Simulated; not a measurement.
# AlGaAs2: an axial (c/a) deformation path

The task here is to estimate one member of a computed series from the others.

Method: DFT r2SCAN, scalar-relativistic, plane waves, PAW.

1 further run of the same task is left out (set aside as unsound or not needed).

### The starting structure

Symmetry: R3m, No. 160, trigonal system. The conventional cell has a = 4.011 Å, b = 4.011 Å, c = 19.638 Å, α = 90.00°, β = 90.00°, γ = 120.00°. Al (site symmetry 3m) is surrounded by 4 As at 2.45 to 2.46 Å. Around Ga (site symmetry 3m) lie 4 As at 2.46 Å. As (site symmetry 3m) has 1 Al at 2.46 Å and 3 Ga at 2.46 Å as nearest neighbours. As (site symmetry 3m) has 3 Al at 2.45 Å and 1 Ga at 2.46 Å as nearest neighbours.

Structure file:

```
Al Ga As
1.0
     2.00566    1.15797    6.54588
    -2.00566    1.15797    6.54588
     0.00000   -2.31594    6.54588
Al Ga As
1 1 2
Direct
  0.99976 0.99976 0.99976
  0.50013 0.50013 0.50013
  0.12484 0.12484 0.12484
  0.62527 0.62527 0.62527
```

It goes back to an entry of the Materials Project, which need not be the stable form.

The cell is taken as given, not relaxed at this level.

### Zero of energy

The reference gives a free energy of -14061.9897 eV, pressure 0.07 GPa, largest force 0.020 eV/Å and gap on the mesh 1.34 eV. It was computed beforehand with the settings of the runs below.

The first run:

At fixed volume and fractional coordinates, lengths along (0.000, 0.000, 1.000) are scaled against those across it; ρ is that ratio over its starting value.

input.yaml reads:

```yaml
crystal:
  lattice:
    - [2.1173109736, 1.2224300605, 5.8737286245]
    - [-2.1173109736, 1.2224300605, 5.8737286245]
    - [0.0, -2.4448601211, 5.8737286245]
  atoms:
    - { symbol: Al, position: [0.99975888, 0.99975888, 0.99975888] }
    - { symbol: Ga, position: [0.50012895, 0.50012895, 0.50012895] }
    - { symbol: As, position: [0.12484424, 0.12484424, 0.12484424] }
    - { symbol: As, position: [0.62526893, 0.62526893, 0.62526893] }
basis:
  ecutwfc: 500
kpoints:
  mp_grid: { grid: [12, 12, 12] }
hamiltonian:
  xc: r2scan
scf:
  occupations: { method: gaussian, width: 0.05 }
output:
  forces: true
  stress: true
  eigenvalues: true
```

The run is started by

```bash
> dft run input.yaml --threads 1 --pin off --max-ram 2560MiB --backend cpu --events-out ev --progress --plain --runs-dir out
```

Among the steps run: ρ = 0.850; Point ρ = 1.200; ρ = 0.920; Point ρ = 1.100; At ρ = 0.960; Point ρ = 1.050; ρ = 0.800; Point ρ = 1.300.

One of the session's tables, all rows but one given; the rest of the session is left out.

Collected from the runs (energy zero: the undisturbed cell):

| ρ | ΔE (meV/atom) | pressure (GPa) | gap on the mesh (eV) |
| --- | --- | --- | --- |
| 0.800 | 455.6 | 6.9 | 0.26 |
| 0.850 | 229.6 | 3.5 | 0.42 |
| 0.920 | 56.6 | 0.9 | 0.82 |
| 0.960 | 13.2 | 0.3 | 1.10 |
| 1.000 | 0.0 | 0.1 | 1.34 |
| 1.050 | 16.8 | 0.3 | 1.37 |
| 1.100 | 62.3 | 1.1 | 1.15 |
| 1.200 | ? | ? | ? |
| 1.300 | 412.1 | 6.7 | 0.00 |

Q: Estimate the row for ρ = 1.200 from the others.

Worked estimate for «ΔE (meV/atom)». A straight line through the neighbours (1.100, 62.3) and (1.300, 412.1) gives 62.3 + (412.1 − 62.3) × (1.200 − 1.100) / (1.300 − 1.100) = 237.2; a parabola fitted to 3 rows on both sides gives 203.6.

As computed: ΔE (meV/atom): 212.7; pressure (GPa): 3.5; gap on the mesh (eV): 0.33. In «ΔE (meV/atom)» the line misses by +24.5 and the parabola by -9.1.

Where the gap reads zero, the mesh chosen for the insulator is on the coarse side.

Cost: 9 of the runs behind this (r2SCAN single point; inputs of 4 atoms) took 41 s to 5 min of wall time each (median 44 s), on one thread of AMD EPYC (Zen 3) or Intel Xeon 6975P-C (Granite Rapids). The hosts were shared, so the times are rough. The program was a development build.
